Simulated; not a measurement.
Runs of the program on ZrPbO3. The structure is cubic, space group Pm-3m (No. 221). The conventional cell has a = 4.209 Å, b = 4.209 Å, c = 4.209 Å, α = 90.00°, β = 90.00°, γ = 90.00°. Pb (site symmetry m-3m) has 12 O at 2.98 Å as nearest neighbours. Zr (site symmetry m-3m) is surrounded by 6 O at 2.10 Å. O (site symmetry 4/mmm) has 2 Zr at 2.10 Å as nearest neighbours. The cell is a database's computed one.

| task | level | cell | k mesh | cutoff (eV) | points for each segment of the path | gap on the mesh (eV) | pressure (GPa) | relaxed volume (Å³/atom) |
| --- | --- | --- | --- | --- | --- | --- | --- | --- |
| band structure | PBEsol | as given | 6 × 6 × 6 | 420 | 14 | 2.19 | -7.4 | - |
| band structure | r2SCAN | as given | 6 × 6 × 6 | 500 | 14 | 2.73 | (b) | - |
| relaxation of cell and atoms | PBEsol | relaxed | 6 × 6 × 6 | 420 | - | 2.34 | 0.0 | 14.20 |
| relaxation of cell and atoms | r2SCAN | relaxed | 6 × 6 × 6 | 500 | - | 2.85 | 0.0 | 14.39 |
| single point | PBE0 | as given | 4 × 4 × 4 | 420 | - | (a) | -6.8 | - |

Alike in all rows: potentials or basis built-in PAW; no spin polarisation; smearing fermi-dirac 0.05 eV.

Fill in the values left out.

(a) 4.14; (b) -5.6.

Caveats: spin-orbit coupling is left out, which as a rule narrows the gap of such compounds by several tenths of an eV; the PAW data sets come from PBE, with cores solved anew for the run's functional, which leaves a small shift of forces and pressure; the plane-wave basis is chosen anew once the cell has moved, so the energies of steps on either side of that aren't comparable (some runs); the thresholds are loose for stress (some runs).

A k mesh can miss the band edges, and the runs leave out spin-orbit coupling on Pb, Zr.

Wall time of the runs with 5 atoms in the input: PBEsol band structure, 12 s on one thread; r2SCAN band structure, 13 s on one thread; PBEsol cell relaxation, 20 s on one thread; r2SCAN cell relaxation, 24 s on one thread; PBE0 single point, 3.3 min on 2 threads. They ran on Intel Xeon at 2.3 GHz or Intel Xeon at 2.5 GHz (Skylake/Cascade Lake). Each time covers all that its run computed. The hosts were shared with other jobs. The program was a development build.
